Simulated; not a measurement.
# TiPt (P1): convergence with wavefunction cutoff

Aim: find how far wavefunction cutoff must go before the results for TiPt settle, at PBE. This setting moves, with any that are tied to it; all else stays.

Program: an electronic-structure code. These are calculated values, not measurements. Logs are shortened: lines on timing, memory, paths and dates and some standing lists are left out, and cuts for length are marked.

### Step 1. The cell of the first run

The typed cell holds 2 atoms: a = 3.192 Å, b = 3.192 Å, c = 3.192 Å, α = 90.00°, β = 90.00°, γ = 90.00°.

The cell isn't the ideal one: atoms moved at random, drawn with an rms of 0.05 Å.

### Step 2. With wavefunction cutoff 200 eV

Input file input.yaml:

```yaml
crystal:
  lattice:
    - [3.192, 0.0, 0.0]
    - [0.0, 3.192, 0.0]
    - [0.0, 0.0, 3.192]
  atoms:
    - { symbol: Pt, position: [-0.003348, 0.013192, -0.003233] }
    - { symbol: Ti, position: [0.487542, 0.51089, 0.486282] }
hamiltonian:
  xc: pbe
  pseudopotentials: { kind: paw }
kpoints:
  mp_grid: { grid: [6, 6, 6] }
scf:
  occupations: { method: gaussian, width: 0.05 }
output:
  forces: true
  stress: true
  eigenvalues: true
basis:
  ecutwfc: "200 eV"
```

Potentials or basis: built-in PAW.

Started as:

```console
$ dft run input.yaml --threads 2 --pin off --max-ram 5632MiB --backend cpu --events-out ev --progress --plain --runs-dir out
```

Run time: 2.3 s. Hardware: 2 threads of AMD EPYC (Zen 3), shared host; peak memory 0.33 GiB.

What came out:

* Free energy: -15008.0235 eV
* Pressure: 7.2 GPa
* Largest force: 0.014 eV/Å
* Band gap on the k mesh: none (metal or under the smearing width)

### Step 3. With wavefunction cutoff 250 eV

Edit input.yaml of step 2 so:

```diff
@@ -20,2 +20,2 @@
 basis:
-  ecutwfc: "200 eV"
+  ecutwfc: "250 eV"
```

Potentials or basis: built-in PAW.

Started as:

```console
$ dft run input.yaml --threads 2 --pin off --max-ram 5632MiB --backend cpu --events-out ev --progress --plain --runs-dir out
```

It took 2.6 s on 2 threads of AMD EPYC (Zen 3), shared host; peak memory 0.35 GiB.

What came out:

```
Free energy            : -15021.8079 eV
Pressure               : -0.2 GPa
Largest force          : 0.235 eV/Å
Band gap on the k mesh : none (metal or under the smearing width)
```

### Step 4. With wavefunction cutoff 300 eV

Edit input.yaml of step 3 so:

```diff
@@ -20,2 +20,2 @@
 basis:
-  ecutwfc: "250 eV"
+  ecutwfc: "300 eV"
```

Started as:

```console
$ dft run input.yaml --threads 2 --pin off --max-ram 5632MiB --backend cpu --events-out ev --progress --plain --runs-dir out
```

Wall time 2.9 s (2 threads of AMD EPYC (Zen 3), shared host); peak memory 0.36 GiB.

Results:

| Quantity | Value |
| --- | --- |
| Free energy | -15023.9814 eV |
| Pressure | -3.0 GPa |
| Largest force | 0.142 eV/Å |
| Band gap on the k mesh | none (metal or under the smearing width) |

### Step 5. With wavefunction cutoff 350 eV

Edit input.yaml of step 4 so:

```diff
@@ -20,2 +20,2 @@
 basis:
-  ecutwfc: "300 eV"
+  ecutwfc: "350 eV"
```

Started as:

```console
$ dft run input.yaml --threads 2 --pin off --max-ram 5632MiB --backend cpu --events-out ev --progress --plain --runs-dir out
```

Run time: 2.9 s. Hardware: 2 threads of AMD EPYC (Zen 3), shared host; peak memory 0.37 GiB.

Results:

- Free energy: -15024.2365 eV
- Pressure: -2.4 GPa
- Largest force: 0.140 eV/Å
- Band gap on the k mesh: none (metal or under the smearing width)

### Step 6. With wavefunction cutoff 400 eV

Edit input.yaml of step 5 so:

```diff
@@ -20,2 +20,2 @@
 basis:
-  ecutwfc: "350 eV"
+  ecutwfc: "400 eV"
```

Potentials or basis: built-in PAW.

Started as:

```console
$ dft run input.yaml --threads 2 --pin off --max-ram 5632MiB --backend cpu --events-out ev --progress --plain --runs-dir out
```

Run time: 4.2 s. Hardware: 2 threads of AMD EPYC (Zen 3), shared host; peak memory 0.39 GiB.

The run converged. Its results:

```
Free energy            : -15024.2515 eV
Pressure               : -2.4 GPa
Largest force          : 0.141 eV/Å
Band gap on the k mesh : none (metal or under the smearing width)
```

### Step 7. With wavefunction cutoff 450 eV

Edit input.yaml of step 6 so:

```diff
@@ -20,2 +20,2 @@
 basis:
-  ecutwfc: "400 eV"
+  ecutwfc: "450 eV"
```

Started as:

```console
$ dft run input.yaml --threads 2 --pin off --max-ram 5632MiB --backend cpu --events-out ev --progress --plain --runs-dir out
```

Wall time 4 s (2 threads of AMD EPYC (Zen 3), shared host); peak memory 0.4 GiB.

The run converged. Its results:

```
Free energy            : -15024.2533 eV
Pressure               : -2.4 GPa
Largest force          : 0.141 eV/Å
Band gap on the k mesh : none (metal or under the smearing width)
```

### Step 8. With wavefunction cutoff 500 eV

Edit input.yaml of step 7 so:

```diff
@@ -20,2 +20,2 @@
 basis:
-  ecutwfc: "450 eV"
+  ecutwfc: "500 eV"
```

Started as:

```console
$ dft run input.yaml --threads 2 --pin off --max-ram 5632MiB --backend cpu --events-out ev --progress --plain --runs-dir out
```

Wall time 5.2 s (2 threads of AMD EPYC (Zen 3), shared host); peak memory 0.41 GiB.

It converged, with:

| Quantity | Value |
| --- | --- |
| Free energy | -15024.2548 eV |
| Pressure | -2.4 GPa |
| Largest force | 0.141 eV/Å |
| Band gap on the k mesh | none (metal or under the smearing width) |

### Step 9. With wavefunction cutoff 600 eV

Edit input.yaml of step 8 so:

```diff
@@ -20,2 +20,2 @@
 basis:
-  ecutwfc: "500 eV"
+  ecutwfc: "600 eV"
```

Potentials or basis: built-in PAW.

Started as:

```console
$ dft run input.yaml --threads 2 --pin off --max-ram 5632MiB --backend cpu --events-out ev --progress --plain --runs-dir out
```

Run time: 6.4 s. Hardware: 2 threads of AMD EPYC (Zen 3), shared host; peak memory 0.44 GiB.

It converged, with:

```yaml
Free_energy: -15024.2556 eV
Pressure: -2.4 GPa
Largest_force: 0.140 eV/Å
Band_gap_on_the_k_mesh: none (metal or under the smearing width)
```

### Step 10. With wavefunction cutoff 800 eV

Edit input.yaml of step 9 so:

```diff
@@ -20,2 +20,2 @@
 basis:
-  ecutwfc: "600 eV"
+  ecutwfc: "800 eV"
```

Potentials or basis: built-in PAW.

Started as:

```console
$ dft run input.yaml --threads 2 --pin off --max-ram 5632MiB --backend cpu --events-out ev --progress --plain --runs-dir out
```

Log:

```text
Warning: RAYON_NUM_THREADS=2 ignored (pool sized by the plan → 2); use --threads N
Engine: dft, x86_64-unknown-linux-gnu
Pseudopotentials: kind: paw
Pseudopotential: Pt, paw, valence charge 18, recommended cutoff 420 eV (normal), Pt.paw
Pseudopotential: Ti, paw, valence charge 12, recommended cutoff 420 eV (normal), Ti.paw
Functional definition: PBE
  parameter kappa = 0.804
  parameter beta = 0.06672455060314922
  exchange = pbe_x(kappa = kappa, mu = beta*pi^2/3)
  correlation = pbe_c(beta = beta)
Crystal: 2 atoms, lattice volume = 32.523 Å³
Basis set: ecut = 800 eV, 1743 PW (Γ), exchange–correlation on 60×60×60 points (8 copies of the dense FFT grid, shifted against one another)
Bands: 19, of which v1, the nominal top of the filled ones, is band 15 counted from 1 (14 counted from 0)
Symmetry: 1 space group operations
Space group: P1 (ITA 1), of the structure as read, at distance tolerance 3.2e-5 Å
k-points: 112 of 216 (time reversal used)
Non-local potential: Pt, projectors of the file, l = 0: 3, l = 1: 2, l = 2: 2, l = 3: 1
Non-local potential: Ti, projectors of the file, l = 0: 3, l = 1: 2, l = 2: 3, l = 3: 1
PAW form: soft (Blöchl's): semilocal exchange-correlation on the pseudo side does not see the compensation charge
PAW one-centre angular grid: Pt, 590 points (default); XC on 64 Gauss nodes
PAW one-centre angular grid: Ti, 590 points (default); XC on 64 Gauss nodes
Initial density: superposition of atomic densities (neutral atoms: chi_scale 0, normalization atom), corrected by the library's trained network
Initial wavefunctions: pseudopotential atomic-orbital guess
Functional: x = pbe(κ = 0.804, μ = 0.2195149727645171), c = pbe(β = 0.06672455060314922)
SCF iter   1: F=—  HF=-15024.256387 eV  |F-HF|=—  |Δ(HF+E_count)|=         —  Δρ=4.36e-3  dr2=6.45e-3  ethr=1.77e-3  ⟨swp⟩=4.7  Hψ=8389  notcnv=0
preconditioner: auto → none  [metal: Δε(μ)=0.041 eV  Ē_g=4.850 eV  σ=0.050 eV  W_gap=0.43  n_scr=6 (ndim 8)  ℏωp=24.4 eV  f_vac=0.000  D(μ)=5.22/eV (n_scr^D=80)  sad-step TF]
SCF iter   2: F=—  HF=-15024.256351 eV  |F-HF|=—  |Δ(HF+E_count)|=   3.65e-5  Δρ=2.44e-3  dr2=2.19e-3  ethr=2.15e-5  ⟨swp⟩=2.1  Hψ=3450  notcnv=0
SCF iter   3: F=—  HF=-15024.256065 eV  |F-HF|=—  |Δ(HF+E_count)|=   2.86e-4  Δρ=2.44e-4  dr2=2.73e-5  ethr=7.32e-6  ⟨swp⟩=2.1  Hψ=2581  notcnv=0  defer=2
SCF iter   4: F=—  HF=-15024.256053 eV  |F-HF|=—  |Δ(HF+E_count)|=   1.14e-5  Δρ=6.04e-5  dr2=1.20e-6  ethr=9.09e-8  ⟨swp⟩=2.0  Hψ=2877  notcnv=0  defer=2
SCF iter   5: F=—  HF=-15024.256053 eV  |F-HF|=—  |Δ(HF+E_count)|=   2.21e-7  Δρ=1.81e-5  dr2=1.13e-7  ethr=3.99e-9  ⟨swp⟩=2.0  Hψ=3084  notcnv=0  defer=2
SCF iter   6: F=-15024.256053 eV  HF=-15024.256053 eV  |F-HF|=1.09e-10  |Δ(HF+E_count)|=   2.30e-8  Δρ=2.78e-6  dr2=1.33e-9  ethr=3.33e-10  ⟨swp⟩=4.3  Hψ=7543  notcnv=0
SCF 1 converged in 6 iterations: F = -15024.256053 eV  dr2 = 1.33e-9
SCF converged after 6 iterations
Free energy (F): -15024.256053 eV
Harris-Foulkes:  -15024.256053 eV  (|F-HF|=1.09e-10)
Internal energy: -15024.249514 eV  (E = F + TS)
E sigma→0 (E₀):  -15024.252784 eV
Entropy (-TS):   -0.006539 eV (-3.269 meV/atom)
Fermi energy:    18.402786 eV
--- Per-component energies (eV) ---
  E_band       = -332.963906
  E_kinetic    = 909.416203
  E_local      = -2441.318769  (includes V_loc(G=0)·N_el)
  E_nonlocal   = 205.780271
  E_hartree    = 939.141076
  E_xc         = -360.166346
  E_vxc        = -425.955412  (∫ρ·V_xc dr)
  E_paw        = -10501.002060  (= ΣΔE_a)
  E_vpaw       = -459.168819  (= ΣTr[D̂ρ^β])
  E_aug_tail   = 0.000025  (compensation charges beyond the density's cutoff)
  E_ewald      = -3776.099914
  E_smearing   = -0.006539  (= −TS)
  E_closure    = 0.000000  (closes the sum)
  Σ components = -15024.256053   (vs F -15024.256053, Δ=0.00e0)
--- Forces (eV/Å), atoms counted from 1 ---
  atom   1  Pt    -0.09127273    -0.02358093    -0.10420081
  atom   2  Ti     0.09124489     0.02357278     0.10417274
  max |Σ_I F_I| component: 2.81e-5 eV/Å
--- Stress (GPa, compression-positive) ---
       -2.468103       0.014880       0.072095
        0.014880      -2.381659       0.017495
        0.072095       0.017495      -2.490576
  P = ⅓ Tr σ = -2.4468 GPa (-24.468 kbar)
--- Band table (eV; the first three rows and the last of 112) ---
  k-point 0: bands = ["-80.4523", "-39.2341", "-34.6420", "-34.6414", "-34.6408", "-15.3975", "-15.3967", "-15.3959", "9.7534", "12.7921", "12.7954", "15.3792", "15.3869", "15.3869", "18.9900", "18.9986", "20.5586", "20.5588", "20.5688"]
  k-point 1: bands = ["-80.4520", "-39.2318", "-34.6517", "-34.6409", "-34.6401", "-15.4377", "-15.3954", "-15.3944", "10.2636", "12.9893", "13.1177", "15.2769", "15.2799", "15.5004", "18.6356", "19.0874", "19.8742", "19.8769", "20.3692"]
  k-point 2: bands = ["-80.4514", "-39.2273", "-34.6731", "-34.6386", "-34.6379", "-15.5177", "-15.3922", "-15.3913", "11.5278", "13.4657", "13.9052", "15.0749", "15.0756", "15.7647", "17.8454", "18.7248", "18.9221", "18.9289", "19.9519"]
  k-point 111: bands = ["-80.4486", "-39.1950", "-34.6823", "-34.6817", "-34.6811", "-15.5224", "-15.5217", "-15.5208", "13.6549", "13.6556", "13.6564", "16.4426", "16.4431", "16.4443", "16.9117", "16.9125", "20.5642", "20.5654", "22.2163"]
```

It took 8.6 s on 2 threads of AMD EPYC (Zen 3), shared host; peak memory 0.51 GiB.

Results:

| Property | Result |
| --- | --- |
| Free energy | -15024.2561 eV |
| Pressure | -2.4 GPa |
| Largest force | 0.141 eV/Å |
| Band gap on the k mesh | none (metal or under the smearing width) |

### Step 11. Result

```tsv
wavefunction cutoff	energy less the tightest run, at zero smearing (meV/atom)	pressure (GPa)	largest force (eV/Å)	SCF cycles	CPU time (s)	peak memory (GiB)
200 eV	8116.68	7.22	0.014	8	4.3	0.33
250 eV	1224.00	-0.22	0.235	6	4.7	0.35
300 eV	137.35	-2.96	0.142	6	5.3	0.36
350 eV	9.77	-2.44	0.140	6	5.2	0.37
400 eV	2.25	-2.42	0.141	6	7.7	0.39
450 eV	1.37	-2.44	0.141	6	7.3	0.4
500 eV	0.61	-2.44	0.141	6	9.8	0.41
600 eV	0.23	-2.44	0.140	6	12	0.44
800 eV	0.00	-2.45	0.141	6	16	0.51
```

Against the tightest run, the energy stays within 1 meV/atom from 500 eV on; the pressure stays within 0.1 GPa from 350 eV on; the largest force stays within 0.005 eV/Å from 300 eV on. The tightest run that finished is the yardstick and may itself not be fully converged.
